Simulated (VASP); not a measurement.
# BP (P6_3mc) in VASP: further runs

Runs on BP. Level: PBE. Tasks: single point, relaxation of cell and atoms.

Program: VASP 6.6.1. These are calculated values, not measurements. Logs are shortened: lines on timing, memory, paths and dates and some standing lists are left out, and cuts for length are marked.

**1. Starting point**

It takes space group P6_3mc (No. 186, hexagonal). The conventional cell has a = 3.200 Å, b = 3.200 Å, c = 5.306 Å, α = 90.00°, β = 90.00°, γ = 120.00°. Around B (site symmetry 3m) lie 4 P at 1.96 to 1.99 Å. P (site symmetry 3m) has 4 B at 1.96 to 1.99 Å as nearest neighbours.

Measurements of this composition are mostly on another form, of space group No. 216.

**2. Single point, PBE**

INCAR

```
ALGO     = Normal         # electronic algorithm
EDIFF    = 1E-6           # SCF threshold, eV
ENCUT    = 520            # plane-wave cutoff, eV
GGA      = PE             # functional
ISIF     = 2              # what is computed and relaxed
ISMEAR   = 0              # smearing method
LASPH    = T              # aspherical terms in the spheres
LCHARG   = F              # write CHGCAR
LREAL    = F              # projectors in reciprocal space
LWAVE    = F              # write WAVECAR
NBANDS   = 16             # bands
NELM     = 100            # most SCF steps
PREC     = Accurate       # precision mode
SIGMA    = 0.02           # smearing width, eV
```

KPOINTS

```
k-points
0
Gamma
  12 12 6
```

POSCAR

```
BP
1.0
    3.1997587598      0.0000000000      0.0000000000
   -1.5998793799      2.7710723720      0.0000000000
    0.0000000000      0.0000000000      5.3055677954
B P
2 2
Direct
    0.6666666667      0.3333333333      0.5003782292
    0.3333333333      0.6666666667      0.0003782292
    0.6666666667      0.3333333333      0.8746217708
    0.3333333333      0.6666666667      0.3746217708
```

Potentials or basis: VASP PAW PBE potentials, release 64 (B, P).

Run with:

```
$ cat potpaw_PBE.64/B/POTCAR potpaw_PBE.64/P/POTCAR > POTCAR
$ mpirun -np 1 vasp_std > vasp.out
```

OUTCAR:

```text
EDIFF = 1E-6
   ENCUT = 520
   GGA = PE
   ISIF = 2
   ISMEAR = 0
   LASPH = T
   LREAL = F
   NELM = 100
   PREC = Accurate

 ion  position               nearest neighbor table
   1  0.667  0.333  0.500-   4 1.96   4 1.96   4 1.96   3 1.99
   2  0.333  0.667  0.000-   3 1.96   3 1.96   3 1.96   4 1.99
   3  0.667  0.333  0.875-   2 1.96   2 1.96   2 1.96   1 1.99
   4  0.333  0.667  0.375-   1 1.96   1 1.96   1 1.96   2 1.99

  LATTYP: Found a hexagonal cell.
 ALAT       =     3.1997587598
 C/A-ratio  =     1.6581149373

  Lattice vectors:

 A1 = (   3.1997587598,   0.0000000000,   0.0000000000)
 A2 = (  -1.5998793799,   2.7710723720,   0.0000000000)
 A3 = (   0.0000000000,   0.0000000000,   5.3055677954)

Analysis of symmetry for initial positions (statically):
=====================================================================
 Subroutine PRICEL returns:
 Original cell was already a primitive cell.

 Routine SETGRP: Setting up the symmetry group for a
 hexagonal supercell.

 Subroutine GETGRP returns: Found 12 space group operations
 (whereof  6 operations were pure point group operations)
 out of a pool of 24 trial point group operations.

The static configuration has the point symmetry C_3v.
 The point group associated with its full space group is C_6v.

Analysis of symmetry for dynamics (positions and initial velocities):
=====================================================================
 Subroutine PRICEL returns:
 Original cell was already a primitive cell.

 Routine SETGRP: Setting up the symmetry group for a
 hexagonal supercell.

 Subroutine GETGRP returns: Found 12 space group operations
 (whereof  6 operations were pure point group operations)
 out of a pool of 24 trial point group operations.

The dynamic configuration has the point symmetry C_3v.
 The point group associated with its full space group is C_6v.

 Subroutine INISYM returns: Found 12 space group operations
 (whereof  6 operations are pure point group operations),
 and found     1 'primitive' translations

----------------------------------------------------------------------------------------

                                     Primitive cell

  volume of cell :      47.0432

  direct lattice vectors                    reciprocal lattice vectors
     3.199758760  0.000000000  0.000000000     0.312523560  0.180435562  0.000000000
    -1.599879380  2.771072372  0.000000000     0.000000000  0.360871123  0.000000000
     0.000000000  0.000000000  5.305567795     0.000000000  0.000000000  0.188481241

  length of vectors
     3.199758760  3.199758760  5.305567795     0.360871123  0.360871123  0.188481241

  position of ions in fractional coordinates (direct lattice)
     0.666666667  0.333333333  0.500378229
     0.333333333  0.666666667  0.000378229
     0.666666667  0.333333333  0.874621771
     0.333333333  0.666666667  0.374621771

  ion indices of the primitive-cell ions
   primitive index   ion index
                 1           1
                 2           2
                 3           3
                 4           4

----------------------------------------------------------------------------------------

 KPOINTS: k-points

Automatic generation of k-mesh.
 Grid dimensions read from file:
 generate k-points for:   12   12    6

 Generating k-lattice:

  Cartesian coordinates                     Fractional coordinates (reciprocal lattice)
     0.026043630  0.015036297  0.000000000     0.083333333  0.000000000  0.000000000
     0.000000000  0.030072594  0.000000000     0.000000000  0.083333333  0.000000000
     0.000000000  0.000000000  0.031413540     0.000000000  0.000000000  0.166666667

  Length of vectors
     0.030072594  0.030072594  0.031413540

  Shift w.r.t. Gamma in fractional coordinates (k-lattice)
     0.000000000  0.000000000  0.000000000

 Subroutine IBZKPT returns following result:
 ===========================================

 Found     76 irreducible k-points:

 Following reciprocal coordinates:
            Coordinates               Weight
  0.000000  0.000000  0.000000      1.000000
  0.083333 -0.000000  0.000000      6.000000
  0.166667 -0.000000  0.000000      6.000000
  0.250000 -0.000000  0.000000      6.000000
  0.333333 -0.000000  0.000000      6.000000
  0.416667  0.000000  0.000000      6.000000
[... 16 lines left out ...]
  0.250000 -0.000000  0.166667     12.000000
  0.333333 -0.000000  0.166667     12.000000
 [... further k-points ...]
   k-points           NKPTS =     76   k-points in BZ     NKDIM =     76   number of bands    NBANDS=     16
   number of dos      NEDOS =    301   number of ions     NIONS =      4
   total plane-waves  NPLWV =  23040
   dimension x,y,z NGX =    24 NGY =   24 NGZ =   40
   dimension x,y,z NGXF=    48 NGYF=   48 NGZF=   80
   ions per type =               2   2
   NGX,Y,Z   is equivalent  to a cutoff of  12.47, 12.47, 12.53 a.u.
   NGXF,Y,Z  is equivalent  to a cutoff of  24.94, 24.94, 25.07 a.u.
 SYSTEM =  unknown system
   PREC   = accura    normal or accurate (medium, high low for compatibility)
   ISTART =      0    job   : 0-new  1-cont  2-samecut
   ICHARG =      2    charge: 1-file 2-atom 10-const
   ISPIN  =      1    spin polarized calculation?
   LNONCOLLINEAR =      F non collinear calculations
   LSORBIT =      F    spin-orbit coupling
   LASPH  =      T    aspherical Exc in radial PAW
   ENCUT  =  520.0 eV  38.22 Ry    6.18 a.u.   5.95  5.95  9.86*2*pi/ulx,y,z
   NELM   =    100;   NELMIN=  2; NELMDL= -5     # of ELM steps
   EDIFF  = 0.1E-05   stopping-criterion for ELM
   LREAL  =      F    real-space projection
   EDIFFG = 0.1E-04   stopping-criterion for IOM
   NSW    =      0    number of steps for IOM
   IBRION =     -1    ionic relax: 0-MD 1-quasi-New 2-CG
   NFREE  =      0    steps in history (QN), initial steepest desc. (CG)
   ISIF   =      2    stress and relaxation
   ISYM   =      2    0-nonsym 1-usesym 2-fastsym
   POTIM  = 0.5000    time-step for ionic-motion
   TEBEG  =    0.0;   TEEND  =   0.0 temperature during run
   PSTRESS=    0.0 pullay stress
   NELECT =      16.0000    total number of electrons
   NUPDOWN=      -1.0000    fix difference up-down
   EMIN   =  10.00;   EMAX   =-10.00  energy-range for DOS
   EFERMI =   0.00;   METHOD = LEGACY
   ISMEAR =     0;   SIGMA  =   0.02  broadening in eV -4-tet -1-fermi 0-gaus
   EFERMI_NEDOS =   21; number of points for ismear=-14 and -15
   IALGO  =     38    algorithm
   IMIX   =      4    mixing-type and parameters
     AMIX     =   0.40;   BMIX     =  1.00
     AMIX_MAG =   1.60;   BMIX_MAG =  1.00
  volume/ion in A,a.u.               =      11.76        79.37
  Fermi-wavevector in a.u.,A,eV,Ry     =   1.142745  2.159474 17.767374  1.305865
  Thomas-Fermi vector in A             =   2.279442
   LORBIT       =      0    0 simple, 1 ext, 2 COOP (PROOUT), +10 PAW based schemes
   GGA     = PE    functional components
   LHFCALC =     F    Hartree Fock is set to
   AEXX    =    0.0000 exact exchange contribution
   IVDW    =     0    specifies the selected vdW correction
   LEPSILON=     F    determine dielectric tensor
   LRPA    =     F    only Hartree local field effects (RPA)
 non-spin polarized calculation
 Gauss-broadening in eV      SIGMA  =   0.02
  energy-cutoff  :      520.00
  volume of cell :       47.04
 maximum number of plane-waves:      1290
 NGX is ok and might be reduce to    24
   NGX = 11   NGY = 11   NGZ = 19

 number of electron      16.0000001 magnetization

 Free energy of the ion-electron system (eV)
  ---------------------------------------------------
  ext. energy  EPLUGINS =         0.00000000
  ---------------------------------------------------
  free energy    TOTEN  =       -25.81842762 eV

  energy without entropy =      -25.81842762  energy(sigma->0) =      -25.81842762

 E-fermi :   7.7885     XC(G=0): -10.8747

 val. band max:        7.6528012782   @ k =   0.0000   0.0000   0.0000
 cond. band min:       8.7228127730   @ k =   0.3333   0.3333   0.0000
 fundamental gap:      1.0700114948
 Fermi energy:         7.7884639428

 k-point     1 :       0.0000    0.0000    0.0000
  band No.  band energies     occupation
      1      -8.0618      2.00000
      2      -4.8556      2.00000
      3      -1.6462      2.00000
      4       5.5466      2.00000
      5       5.5466      2.00000
      6       7.2236      2.00000
[... 8 lines left out ...]
     15      15.2669      0.00000
     16      16.9439      0.00000

 k-point     2 :       0.0833   -0.0000    0.0000
  band No.  band energies     occupation
      1      -7.9502      2.00000
      2      -4.7519      2.00000
      3      -1.5510      2.00000
      4       4.8089      2.00000
      5       5.3009      2.00000
      6       7.0369      2.00000
[... 8 lines left out ...]
     15      15.6647      0.00000
     16      16.0856      0.00000

 k-point     3 :       0.1667   -0.0000    0.0000
  band No.  band energies     occupation
      1      -7.6177      2.00000
      2      -4.4467      2.00000
      3      -1.2767      2.00000
      4       3.2867      2.00000
      5       4.7577      2.00000
      6       5.6919      2.00000
[... 8 lines left out ...]
     15      14.9995      0.00000
     16      16.7262      0.00000

 k-point     4 :       0.2500   -0.0000    0.0000
  band No.  band energies     occupation
      1      -7.0731      2.00000
      2      -3.9665      2.00000
      3      -0.8835      2.00000
      4       1.6990      2.00000
      5       4.1065      2.00000
      6       4.1861      2.00000
[... 8 lines left out ...]
     15      16.2332      0.00000
     16      17.2285      0.00000
[... 324 lines left out ...]
 k-point    22 :       0.1667   -0.0000    0.1667
  band No.  band energies     occupation
      1      -7.4965      2.00000
      2      -4.9216      2.00000
      3      -0.5924      2.00000
      4       3.4014      2.00000
      5       4.8592      2.00000
      6       5.2249      2.00000
[... 8 lines left out ...]
     15      15.4978      0.00000
     16      16.6982      0.00000

 k-point    23 :       0.2500   -0.0000    0.1667
  band No.  band energies     occupation
      1      -6.9534      2.00000
      2      -4.4257      2.00000
      3      -0.2707      2.00000
      4       1.8649      2.00000
      5       3.6731      2.00000
      6       4.2897      2.00000
[... 8 lines left out ...]
     15      15.9705      0.00000
     16      17.0007      0.00000

 k-point    24 :       0.3333   -0.0000    0.1667
  band No.  band energies     occupation
      1      -6.2229      2.00000
      2      -3.8158      2.00000
      3      -0.4900      2.00000
      4       1.1552      2.00000
      5       2.1295      2.00000
      6       3.8297      2.00000
[... 8 lines left out ...]
     15      17.3518      0.00000
     16      17.8393      0.00000

 [... further k-points ...]

------------------------ aborting loop because EDIFF is reached ----------------------------------------

  FORCE on cell =-STRESS in cart. coord.  units (eV):
  Direction    XX          YY          ZZ          XY          YZ          ZX
  --------------------------------------------------------------------------------------
  -------------------------------------------------------------------------------------
  Total       -0.0674237     -0.0674237     -0.0695289      0.0000000      0.0000000      0.0000000
  in kB       -2.2962855     -2.2962855     -2.3679837      0.0000000      0.0000000      0.0000000
  external PRESSURE =      -2.3201849 kB  Pullay stress =       0.0000000 kB

 VOLUME and BASIS-vectors are now :
 -----------------------------------------------------------------------------
  energy-cutoff  :      520.00
  volume of cell :       47.04
      direct lattice vectors                 reciprocal lattice vectors
     3.199758760  0.000000000  0.000000000     0.312523560  0.180435562  0.000000000
    -1.599879380  2.771072372  0.000000000     0.000000000  0.360871123  0.000000000
     0.000000000  0.000000000  5.305567795     0.000000000  0.000000000  0.188481241

 POSITION                                       TOTAL-FORCE (eV/Angst)
 -----------------------------------------------------------------------------------
      1.59988      0.92369      2.65479        -0.000000      0.000000     -0.001101
     -0.00000      1.84738      0.00201         0.000000     -0.000000     -0.001101
      1.59988      0.92369      4.64037         0.000000     -0.000000      0.001101
     -0.00000      1.84738      1.98758         0.000000     -0.000000      0.001101
 -----------------------------------------------------------------------------------
    total drift:                               -0.000000      0.000000     -0.000024

  FREE ENERGIE OF THE ION-ELECTRON SYSTEM (eV)
  ---------------------------------------------------
  free  energy   TOTEN  =       -25.8184276196 eV

  energy  without entropy=      -25.8184276196  energy(sigma->0) =      -25.81842762
```

It took 44 s on 1 thread of AMD EPYC 7R13 (Zen 3), shared host; peak memory 0.15 GiB.

What came out:

```
Free energy            : -25.8184 eV
Pressure               : -0.2 GPa
Band gap on the k mesh : 1.07 eV, indirect (least direct gap 2.74 eV)
```

Levels at points of the mesh, in eV from the valence-band top:
```tsv
k point	band 4	band 5	band 6	band 7	band 8	band 9	band 10	band 11	band 12	band 13
(0.00, 0.00, 0.00)	-2.11	-2.11	-0.43	0.00	0.00	2.74	2.74	3.16	3.20	5.74
(0.50, 0.00, 0.00)	-7.23	-6.37	-4.32	-4.19	-2.06	1.19	3.77	4.47	4.71	6.35
(0.00, 0.00, 0.50)	-5.21	-1.28	-1.28	-1.28	-1.28	3.65	3.65	4.14	4.14	4.14
(0.50, 0.00, 0.50)	-8.98	-3.42	-3.42	-3.31	-3.31	2.17	2.17	2.71	2.71	7.78
```

A k mesh can miss the band edges.

[end of part 1 of 2]
